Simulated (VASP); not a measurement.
Input of a VASP 6.6.1 run:

The input INCAR:

```
PREC     = Accurate       # precision mode
ENCUT    = 600            # plane-wave cutoff, eV
EDIFF    = 1E-6           # SCF threshold, eV
ISMEAR   = -1             # smearing method
SIGMA    = 0.05           # smearing width, eV
LREAL    = False          # projectors in reciprocal space
LASPH    = True           # aspherical terms in the spheres
NELM     = 100            # most SCF steps
ALGO     = Fast           # electronic algorithm
ISIF     = 3              # what is computed and relaxed
LWAVE    = False          # write WAVECAR
LCHARG   = False          # write CHGCAR
GGA      = CX             # functional
LUSE_VDW = True         
AGGAC    = 0.0          
IBRION   = 2              # ionic algorithm
NSW      = 60             # ionic steps
EDIFFG   = -0.01          # ionic threshold
```

Contents of KPOINTS:

```
Automatic mesh
0
Gamma
  7 7 4
```

POSCAR

```
InAs
1.0
    4.3113997005      0.0000000000      0.0000000000
   -2.1556998503      3.7337816665      0.0000000000
    0.0000000000      0.0000000000      7.0887855800
In As
2 2
Direct
    0.3333333333      0.6666666667      0.0005881400
    0.6666666667      0.3333333333      0.5005881400
    0.3333333333      0.6666666667      0.3749118600
    0.6666666667      0.3333333333      0.8749118600
```

Potentials or basis: VASP PAW PBE potentials, release 64 (In_d, As).

Launch:

```sh
$ cat potpaw_PBE.64/In_d/POTCAR potpaw_PBE.64/As/POTCAR > POTCAR
$ mpirun -np 1 vasp_std > vasp.out
```

Question: What does it give for the band gap on the k mesh?

Answer: None (metal or under the smearing width).

Question: Estimate the relaxed volume.

Answer: 28.57 Å³/atom.

Final structure:
```yaml
crystal:
  lattice:
    - [4.31348, 0.00000, 0.00000]
    - [-2.15674, 3.73558, 0.00000]
    - [0.00000, 0.00000, 7.09162]
  atoms:
    - { symbol: In, position: [0.33333, 0.66667, 0.00064] }
    - { symbol: In, position: [0.66667, 0.33333, 0.50064] }
    - { symbol: As, position: [0.33333, 0.66667, 0.37486] }
    - { symbol: As, position: [0.66667, 0.33333, 0.87486] }
```

Caveat: the PAW data sets were made with another functional, which shifts forces and pressure a little; this crystal is a semiconductor, whose small gap the functional closes, so the metal is an error of the method.

Timing: the vdW-DF-cx cell relaxation behind this (4 atoms in its input) took 5.7 min of wall time on one MPI rank of Intel Xeon Platinum 8488C (Sapphire Rapids). The host was shared with other jobs, which can slow a run.
